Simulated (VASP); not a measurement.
# GaP (F-43m) in VASP: further runs

One crystal, GaP, is run at these levels: LDA; tasks: single point.

All numbers are computed with VASP 6.6.1; they aren't measurements. Logs are shortened: lines on timing, memory, paths and dates and some standing lists are left out, and cuts for length are marked.

## (1) The undisturbed crystal

Symmetry: F-43m, No. 216, cubic system. The conventional cell has a = 5.451 Å, b = 5.451 Å, c = 5.451 Å, α = 90.00°, β = 90.00°, γ = 90.00°. Ga (site symmetry -43m) is surrounded by 4 P at 2.36 Å. P (site symmetry -43m) is surrounded by 4 Ga at 2.36 Å.

## (2) Single point, LDA (grid = ENCUT=400 dk=0.45 cell=3x3x2 ISMEAR=0 SIGMA=0.05 LREAL=False EDIFF=1e-06)

The input, INCAR:

```
PREC = Accurate ; ENCUT = 400
EDIFF = 1E-6 ; ISMEAR = 0
SIGMA = 0.05 ; LREAL = F
LASPH = T ; NELM = 120
ALGO = Fast ; ISIF = 2
LWAVE = F ; LCHARG = F
GGA = CA ; NBANDS = 174
NCORE = 1 ; KPAR = 2
```

The input, KPOINTS:

```
regular mesh
0
Gamma
  2 2 3
```

The input, POSCAR:

```
GaP
1.0
    0.0000000000      8.1757500000      8.1757500000
    8.1757500000      0.0000000000      8.1757500000
    5.4505000000      5.4505000000      0.0000000000
Ga P
18 18
Direct
    0.0000000000      0.0000000000      0.0000000000
    0.0000000000      0.0000000000      0.5000000000
    0.0000000000      0.3333333333      0.0000000000
    0.0000000000      0.3333333333      0.5000000000
    0.0000000000      0.6666666667      0.0000000000
    0.0000000000      0.6666666667      0.5000000000
    0.3333333333      0.0000000000      0.0000000000
    0.3333333333      0.0000000000      0.5000000000
    0.3333333333      0.3333333333      0.0000000000
    0.3333333333      0.3333333333      0.5000000000
    0.3333333333      0.6666666667      0.0000000000
    0.3333333333      0.6666666667      0.5000000000
    0.6666666667      0.0000000000      0.0000000000
    0.6666666667      0.0000000000      0.5000000000
    0.6666666667      0.3333333333      0.0000000000
    0.6666666667      0.3333333333      0.5000000000
    0.6666666667      0.6666666667      0.0000000000
    0.6666666667      0.6666666667      0.5000000000
    0.2500000000      0.2500000000      0.3750000000
    0.2500000000      0.2500000000      0.8750000000
    0.2500000000      0.5833333333      0.3750000000
    0.2500000000      0.5833333333      0.8750000000
    0.2500000000      0.9166666667      0.3750000000
    0.2500000000      0.9166666667      0.8750000000
    0.5833333333      0.2500000000      0.3750000000
    0.5833333333      0.2500000000      0.8750000000
    0.5833333333      0.5833333333      0.3750000000
    0.5833333333      0.5833333333      0.8750000000
    0.5833333333      0.9166666667      0.3750000000
    0.5833333333      0.9166666667      0.8750000000
    0.9166666667      0.2500000000      0.3750000000
    0.9166666667      0.2500000000      0.8750000000
    0.9166666667      0.5833333333      0.3750000000
    0.9166666667      0.5833333333      0.8750000000
    0.9166666667      0.9166666667      0.3750000000
    0.9166666667      0.9166666667      0.8750000000
```

Potentials or basis: VASP PAW LDA potentials, release 64 (Ga_d, P).

Started as:

```console
$ cat potpaw_LDA.64/Ga_d/POTCAR potpaw_LDA.64/P/POTCAR > POTCAR
$ mpirun -np 4 vasp_std > vasp.out
```

OUTCAR:

```text
PREC = Accurate
   ENCUT = 400
   EDIFF = 1E-6
   ISMEAR = 0
   LREAL = F
   LASPH = T
   NELM = 120
   ISIF = 2
   GGA = CA

 Found      6 irreducible k-points:

 Following reciprocal coordinates:
            Coordinates               Weight
  0.000000  0.000000  0.000000      1.000000
  0.500000  0.000000  0.000000      2.000000
  0.500000  0.500000  0.000000      1.000000
  0.000000  0.000000  0.333333      2.000000
  0.500000  0.000000  0.333333      4.000000
  0.500000  0.500000  0.333333      2.000000
   k-points           NKPTS =      6   k-points in BZ     NKDIM =      6   number of bands    NBANDS=    174
   number of dos      NEDOS =    301   number of ions     NIONS =     36
   total plane-waves  NPLWV = 320000
   dimension x,y,z NGX =    80 NGY =   80 NGZ =   50
   dimension x,y,z NGXF=   160 NGYF=  160 NGZF=  100
   ions per type =              18  18
   NGX,Y,Z   is equivalent  to a cutoff of  11.50, 11.50, 10.78 a.u.
   NGXF,Y,Z  is equivalent  to a cutoff of  23.01, 23.01, 21.57 a.u.
 SYSTEM =  unknown system
   PREC   = accura    normal or accurate (medium, high low for compatibility)
   ISTART =      0    job   : 0-new  1-cont  2-samecut
   ICHARG =      2    charge: 1-file 2-atom 10-const
   ISPIN  =      1    spin polarized calculation?
   LNONCOLLINEAR =      F non collinear calculations
   LSORBIT =      F    spin-orbit coupling
   LASPH  =      T    aspherical Exc in radial PAW
   ENCUT  =  400.0 eV  29.40 Ry    5.42 a.u.  18.86 18.86 12.57*2*pi/ulx,y,z
   NELM   =    120;   NELMIN=  2; NELMDL= -5     # of ELM steps
   EDIFF  = 0.1E-05   stopping-criterion for ELM
   LREAL  =      F    real-space projection
   EDIFFG = 0.1E-04   stopping-criterion for IOM
   NSW    =      0    number of steps for IOM
   IBRION =     -1    ionic relax: 0-MD 1-quasi-New 2-CG
   NFREE  =      0    steps in history (QN), initial steepest desc. (CG)
   ISIF   =      2    stress and relaxation
   ISYM   =      2    0-nonsym 1-usesym 2-fastsym
   POTIM  = 0.5000    time-step for ionic-motion
   TEBEG  =    0.0;   TEEND  =   0.0 temperature during run
   PSTRESS=    0.0 pullay stress
   NELECT =     324.0000    total number of electrons
   NUPDOWN=      -1.0000    fix difference up-down
   EMIN   =  10.00;   EMAX   =-10.00  energy-range for DOS
   EFERMI =   0.00;   METHOD = LEGACY
   ISMEAR =     0;   SIGMA  =   0.05  broadening in eV -4-tet -1-fermi 0-gaus
   EFERMI_NEDOS =   21; number of points for ismear=-14 and -15
   IALGO  =     68    algorithm
   IMIX   =      4    mixing-type and parameters
     AMIX     =   0.40;   BMIX     =  1.00
     AMIX_MAG =   1.60;   BMIX_MAG =  1.00
  volume/ion in A,a.u.               =      20.24       136.59
  Fermi-wavevector in a.u.,A,eV,Ry     =   1.249538  2.361284 21.243377  1.561344
  Thomas-Fermi vector in A             =   2.383574
   LORBIT       =      0    0 simple, 1 ext, 2 COOP (PROOUT), +10 PAW based schemes
   GGA     = CA    functional components
   LHFCALC =     F    Hartree Fock is set to
   AEXX    =    0.0000 exact exchange contribution
   IVDW    =     0    specifies the selected vdW correction
   LEPSILON=     F    determine dielectric tensor
   LRPA    =     F    only Hartree local field effects (RPA)
 non-spin polarized calculation
 RMM-DIIS sequential band-by-band and
 Gauss-broadening in eV      SIGMA  =   0.05
  energy-cutoff  :      400.00
  volume of cell :      728.65
 maximum number of plane-waves:     13269
 NGX is ok and might be reduce to    80
   NGX = 37   NGY = 37   NGZ = 25

 number of electron     324.0000079 magnetization

 Free energy of the ion-electron system (eV)
  ---------------------------------------------------
  ext. energy  EPLUGINS =         0.00000000
  ---------------------------------------------------
  free energy    TOTEN  =      -187.63755917 eV

  energy without entropy =     -187.63755917  energy(sigma->0) =     -187.63755917

 E-fermi :   4.7588     XC(G=0): -10.1624

 val. band max:        4.5121301762   @ k =   0.0000   0.0000   0.0000
 cond. band min:       6.0025114043   @ k =   0.5000   0.5000   0.0000
 fundamental gap:      1.4903812281
 Fermi energy:         4.7588390952

 k-point     1 :       0.0000    0.0000    0.0000
  band No.  band energies     occupation
      1     -10.2972      2.00000
      2     -10.2972      2.00000
      3     -10.2972      2.00000
      4     -10.2972      2.00000
      5     -10.2874      2.00000
      6     -10.2873      2.00000
[... 166 lines left out ...]
    173       6.4360      0.00000
    174       6.8097      0.00000

 k-point     2 :       0.5000    0.0000    0.0000
  band No.  band energies     occupation
      1     -10.3105      2.00000
      2     -10.2972      2.00000
      3     -10.2972      2.00000
      4     -10.2963      2.00000
      5     -10.2963      2.00000
      6     -10.2799      2.00000
[... 166 lines left out ...]
    173       7.2016      0.00000
    174       7.3127      0.00000

 k-point     3 :       0.5000    0.5000    0.0000
  band No.  band energies     occupation
      1     -10.3105      2.00000
      2     -10.2972      2.00000
      3     -10.2972      2.00000
      4     -10.2972      2.00000
      5     -10.2972      2.00000
      6     -10.2853      2.00000
[... 166 lines left out ...]
    173       7.1758      0.00000
    174       7.2324      0.00000

 k-point     4 :       0.0000    0.0000    0.3333
  band No.  band energies     occupation
      1     -10.2972      2.00000
      2     -10.2873      2.00000
      3     -10.2873      2.00000
      4     -10.2860      2.00000
      5     -10.2860      2.00000
      6     -10.2860      2.00000
[... 166 lines left out ...]
    173       7.1599      0.00000
    174       7.2645      0.00000

 k-point     5 :       0.5000    0.0000    0.3333
  band No.  band energies     occupation
      1     -10.2972      2.00000
      2     -10.2972      2.00000
      3     -10.2963      2.00000
      4     -10.2853      2.00000
      5     -10.2853      2.00000
      6     -10.2853      2.00000
[... 166 lines left out ...]
    173       7.9100      0.00000
    174       7.9349      0.00000

 k-point     6 :       0.5000    0.5000    0.3333
  band No.  band energies     occupation
      1     -10.2972      2.00000
      2     -10.2963      2.00000
      3     -10.2963      2.00000
      4     -10.2853      2.00000
      5     -10.2853      2.00000
      6     -10.2799      2.00000
[... 166 lines left out ...]
    173       7.9253      0.00000
    174       8.0021      0.00000

------------------------ aborting loop because EDIFF is reached ----------------------------------------

  FORCE on cell =-STRESS in cart. coord.  units (eV):
  Direction    XX          YY          ZZ          XY          YZ          ZX
  --------------------------------------------------------------------------------------
  -------------------------------------------------------------------------------------
  Total      -12.8619978    -12.8619978    -12.8618842      0.0022481     -0.0025104     -0.0025105
  in kB      -28.2811763    -28.2811763    -28.2809265      0.0049432     -0.0055199     -0.0055201
  external PRESSURE =     -28.2810930 kB  Pullay stress =       0.0000000 kB

 VOLUME and BASIS-vectors are now :
 -----------------------------------------------------------------------------
  energy-cutoff  :      400.00
  volume of cell :      728.65
      direct lattice vectors                 reciprocal lattice vectors
     0.000000000  8.175750000  8.175750000    -0.061156469  0.061156469  0.061156469
     8.175750000  0.000000000  8.175750000     0.061156469 -0.061156469  0.061156469
     5.450500000  5.450500000  0.000000000     0.091734703  0.091734703 -0.091734703

 POSITION                                       TOTAL-FORCE (eV/Angst)
 -----------------------------------------------------------------------------------
      0.00000      0.00000      0.00000        -0.000021     -0.000021      0.000016
      2.72525      2.72525      0.00000        -0.000021     -0.000021      0.000016
      2.72525      0.00000      2.72525        -0.000021     -0.000021      0.000016
      5.45050      2.72525      2.72525        -0.000021     -0.000021      0.000016
      5.45050      0.00000      5.45050        -0.000021     -0.000021      0.000016
      8.17575      2.72525      5.45050        -0.000021     -0.000021      0.000016
[... 28 lines left out ...]
      9.53838      9.53838     14.98888         0.000021      0.000021     -0.000016
     12.26363     12.26363     14.98888         0.000021      0.000021     -0.000016
 -----------------------------------------------------------------------------------
    total drift:                               -0.001014     -0.001014      0.001114

  FREE ENERGIE OF THE ION-ELECTRON SYSTEM (eV)
  ---------------------------------------------------
  free  energy   TOTEN  =      -187.6375591685 eV

  energy  without entropy=     -187.6375591685  energy(sigma->0) =     -187.63755917
```

Wall time 9.7 min (4 MPI ranks of Intel Xeon Platinum 8559C (Emerald Rapids), shared host); peak memory 0.47 GiB.

The run converged, but some of its settings lie outside the range that counts as converged, so its numbers aren't taken as properties of the crystal.

Results:

| Quantity | Value |
| --- | --- |
| Free energy | -187.6376 eV |
| Pressure | -2.8 GPa |
| Band gap on the k mesh | 1.49 eV |

Caveat: an odd mesh through Γ misses points on the zone boundary, where band edges often lie.

## (3) Single point, LDA (grid = ENCUT=400 dk=0.45 cell=3x3x2 ISMEAR=0 SIGMA=0.02 LREAL=Auto EDIFF=1e-06)

INCAR: that of step 2 with these lines changed.

```diff
@@ -2,3 +2,3 @@
 EDIFF = 1E-6 ; ISMEAR = 0
-SIGMA = 0.05 ; LREAL = F
+SIGMA = 0.02 ; LREAL = Auto
 LASPH = T ; NELM = 120
```

KPOINTS is that of step 2.

POSCAR is that of step 2.

Potentials or basis: VASP PAW LDA potentials, release 64 (Ga_d, P).

Started as:

```console
$ cat potpaw_LDA.64/Ga_d/POTCAR potpaw_LDA.64/P/POTCAR > POTCAR
$ mpirun -np 4 vasp_std > vasp.out
```

OUTCAR:

```text
PREC = Accurate
   ENCUT = 400
   EDIFF = 1E-6
   ISMEAR = 0
   LREAL = Auto
   LASPH = T
   NELM = 120
   ISIF = 2
   GGA = CA

 Found      6 irreducible k-points:

 Following reciprocal coordinates:
            Coordinates               Weight
  0.000000  0.000000  0.000000      1.000000
  0.500000  0.000000  0.000000      2.000000
  0.500000  0.500000  0.000000      1.000000
  0.000000  0.000000  0.333333      2.000000
[... 1145 lines left out ...]
  -------------------------------------------------------------------------------------
  Total      -12.8568638    -12.8568638    -12.8577663      0.0054851     -0.0068142     -0.0068141
  in kB      -28.2698874    -28.2698874    -28.2718718      0.0120606     -0.0149832     -0.0149829
  external PRESSURE =     -28.2705489 kB  Pullay stress =       0.0000000 kB

 VOLUME and BASIS-vectors are now :
 -----------------------------------------------------------------------------
  energy-cutoff  :      400.00
  volume of cell :      728.65
      direct lattice vectors                 reciprocal lattice vectors
     0.000000000  8.175750000  8.175750000    -0.061156469  0.061156469  0.061156469
     8.175750000  0.000000000  8.175750000     0.061156469 -0.061156469  0.061156469
     5.450500000  5.450500000  0.000000000     0.091734703  0.091734703 -0.091734703

 POSITION                                       TOTAL-FORCE (eV/Angst)
 -----------------------------------------------------------------------------------
      0.00000      0.00000      0.00000        -0.000105     -0.000105      0.000231
      2.72525      2.72525      0.00000        -0.000105     -0.000105      0.000231
      2.72525      0.00000      2.72525        -0.000105     -0.000105      0.000231
      5.45050      2.72525      2.72525        -0.000105     -0.000105      0.000231
      5.45050      0.00000      5.45050        -0.000105     -0.000105      0.000231
      8.17575      2.72525      5.45050        -0.000105     -0.000105      0.000231
[... 28 lines left out ...]
      9.53838      9.53838     14.98888         0.000105      0.000105     -0.000231
     12.26363     12.26363     14.98888         0.000105      0.000105     -0.000231
 -----------------------------------------------------------------------------------
    total drift:                               -0.002494     -0.002494     -0.002298

  FREE ENERGIE OF THE ION-ELECTRON SYSTEM (eV)
  ---------------------------------------------------
  free  energy   TOTEN  =      -187.6591261663 eV

  energy  without entropy=     -187.6591261663  energy(sigma->0) =     -187.65912617
```

OSZICAR:

```text
N       E                     dE             d eps       ncg     rms          rms(c)
DAV:   1     0.408635179000E+04    0.40864E+04   -0.11472E+05  2104   0.238E+03
DAV:   2     0.787729437992E+03   -0.32986E+04   -0.32564E+04  2184   0.707E+02
DAV:   3    -0.851148728538E+02   -0.87284E+03   -0.84575E+03  2464   0.235E+02
[... 17 lines left out ...]
RMM:  21    -0.187659118478E+03   -0.46037E-05   -0.46879E-05  1554   0.362E-03    0.181E-04
RMM:  22    -0.187659121778E+03   -0.33008E-05   -0.33150E-05  1480   0.270E-03    0.150E-04
RMM:  23    -0.187659123762E+03   -0.19837E-05   -0.20137E-05  1293   0.204E-03    0.169E-04
RMM:  24    -0.187659125245E+03   -0.14833E-05   -0.14907E-05   979   0.159E-03    0.117E-04
RMM:  25    -0.187659126166E+03   -0.92087E-06   -0.93133E-06   646   0.136E-03
   1 F= -.18765913E+03 E0= -.18765913E+03  d E =-.236881E-17
```

stdout:

```text
POSCAR found type information on POSCAR GaP
 POSCAR found :  2 types and      36 ions
 scaLAPACK will be used
 LDA part: xc-table for (Slater(with rela. corr.)+CA(PZ))
 , standard interpolation
 -----------------------------------------------------------------------------
|                                                                             |
|           W    W    AA    RRRRR   N    N  II  N    N   GGGG   !!!           |
|           W    W   A  A   R    R  NN   N  II  NN   N  G    G  !!!           |
|           W    W  A    A  R    R  N N  N  II  N N  N  G       !!!           |
|           W WW W  AAAAAA  RRRRR   N  N N  II  N  N N  G  GGG   !            |
|           WW  WW  A    A  R   R   N   NN  II  N   NN  G    G                |
|           W    W  A    A  R    R  N    N  II  N    N   GGGG   !!!           |
|                                                                             |
|     Your reciprocal lattice and k-lattice belong to different lattice       |
|     classes:                                                                |
|                                                                             |
|        The reciprocal lattice is base-centered monoclinic,                  |
|        whereas your k-lattice is body-centered cubic.                       |
|                                                                             |
|     Results are often still useful ...                                      |
|                                                                             |
 -----------------------------------------------------------------------------

 POSCAR, INCAR and KPOINTS ok, starting setup
 FFT: planning ... GRIDC
 FFT: planning ... GRID_SOFT
 FFT: planning ... GRID
 WAVECAR not read
 entering main loop
```

Wall time 9.9 min (4 MPI ranks of Intel Xeon Platinum 8559C (Emerald Rapids), shared host); peak memory 0.49 GiB.

These settings aren't checked as converged: the numbers below hold their error.

What came out:

| Quantity | Value |
| --- | --- |
| Free energy | -187.6591 eV |
| Pressure | -2.8 GPa |
| Band gap on the k mesh | 1.49 eV |

Caveat: an odd mesh through Γ misses points on the zone boundary, where band edges often lie.

## (4) Single point, LDA (grid = ENCUT=460 dk=0.45 cell=3x3x2 ISMEAR=0 SIGMA=0.05 LREAL=Auto EDIFF=1e-06)

The input, INCAR:

```
PREC = Accurate ; ENCUT = 460
EDIFF = 1E-6 ; ISMEAR = 0
SIGMA = 0.05 ; LREAL = Auto
LASPH = T ; NELM = 120
ALGO = Fast ; ISIF = 2
LWAVE = F ; LCHARG = F
GGA = CA ; NBANDS = 174
NCORE = 1 ; KPAR = 2
```

KPOINTS is that of step 3.

POSCAR is that of step 3.

Started as:

```console
$ cat potpaw_LDA.64/Ga_d/POTCAR potpaw_LDA.64/P/POTCAR > POTCAR
$ mpirun -np 4 vasp_std > vasp.out
```

It took 11 min on 4 MPI ranks of Intel Xeon Platinum 8559C (Emerald Rapids), shared host; peak memory 0.55 GiB.

These settings aren't checked as converged: the numbers below hold their error.

What came out:

| Item | Value |
| --- | --- |
| Free energy | -187.6682 eV |
| Pressure | -2.7 GPa |
| Band gap on the k mesh | 1.49 eV |

Caveat: an odd mesh through Γ misses points on the zone boundary, where band edges often lie.

## (5) Single point, LDA (grid = ENCUT=650 dk=0.45 cell=3x3x2 ISMEAR=0 SIGMA=0.05 LREAL=Auto EDIFF=1e-06)

INCAR: that of step 4 with these lines changed.

```diff
@@ -1,2 +1,2 @@
-PREC = Accurate ; ENCUT = 460
+PREC = Accurate ; ENCUT = 650
 EDIFF = 1E-6 ; ISMEAR = 0
```

KPOINTS is that of step 4.

POSCAR is that of step 4.

Started as:

```console
$ cat potpaw_LDA.64/Ga_d/POTCAR potpaw_LDA.64/P/POTCAR > POTCAR
$ mpirun -np 4 vasp_std > vasp.out
```

Run time: 21 min. Hardware: 4 MPI ranks of Intel Xeon Platinum 8559C (Emerald Rapids), shared host; peak memory 0.75 GiB.

The run converged, but some of its settings lie outside the range that counts as converged, so its numbers aren't taken as properties of the crystal.

What came out:

| Item | Value |
| --- | --- |
| Free energy | -187.6645 eV |
| Pressure | -2.7 GPa |
| Band gap on the k mesh | 1.49 eV |

Caveat: an odd mesh through Γ misses points on the zone boundary, where band edges often lie.

## (6) For comparison

An earlier run on the cell as given: functional PBE; potentials or basis VASP PAW PBE potentials, release 64 (Ga_d, P); cutoff 520 eV; k mesh 8 × 8 × 8; occupations fermi-dirac, width 0.05 eV; no spin polarisation.

- Pressure: 2.5 GPa
- Band gap on the k mesh: 1.64 eV, indirect (least direct gap 1.83 eV)
